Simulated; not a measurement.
Crystal: LuN.

```xyz
2
Lattice="0.0000 2.3830 2.3830 2.3830 0.0000 2.3830 2.3830 2.3830 0.0000" Properties=species:S:1:pos:R:3 pbc="T T T"
Lu    0.0000    0.0000    0.0000
N     2.3830    2.3830    2.3830
```

| Item | Value |
| --- | --- |
| Program | unnamed code |
| Task | single point |
| Functional | PBE |
| Potentials or basis | built-in PAW |
| Cutoff | 420 eV (not typed: the program's choice for these potentials) |
| k mesh | 10 × 10 × 10 |
| Occupations | fermi-dirac, width 0.05 eV |
| Spin | no spin polarisation |

On this cell: pressure -0.4 GPa; largest force zero by symmetry; band gap on the k mesh none (metal or under the smearing width).

The same run follows on a disturbed copy (atoms moved at random, drawn with an rms of 0.05 Å):

```
Lu N
1.0
     0.00000    2.38300    2.38300
     2.38300    0.00000    2.38300
     2.38300    2.38300    0.00000
Lu N
1 1
Cartesian
  -0.0014 -0.0113 -0.0440
  2.3729 2.3658 2.4205
```

Task: What changes?

Result: The energy (extrapolated to zero smearing) moves by +3.8 meV/atom; pressure -0.1 GPa; largest force 0.209 eV/Å; band gap on the k mesh none (metal or under the smearing width).

Forces in eV/Å, atoms in the order of the input:
```
Lu  -0.019 -0.013  0.208
N    0.019  0.013 -0.208
```

Stress tensor (GPa, compression positive):
```
-0.63  0.00  0.02
 0.00 -0.64  0.01
 0.02  0.01  0.95
```

Time and hardware: of two timed runs behind this (PBE single point; inputs of 2 atoms), the shorter took 1 s of wall time and the longer 18 s, on 2 threads of Arm Neoverse V2. Launch command: `dft run input.yaml --threads 2 --pin off --max-ram 5120MiB --backend cpu --events-out ev --progress --plain --runs-dir out`. The hosts were shared, and the program was a development build.
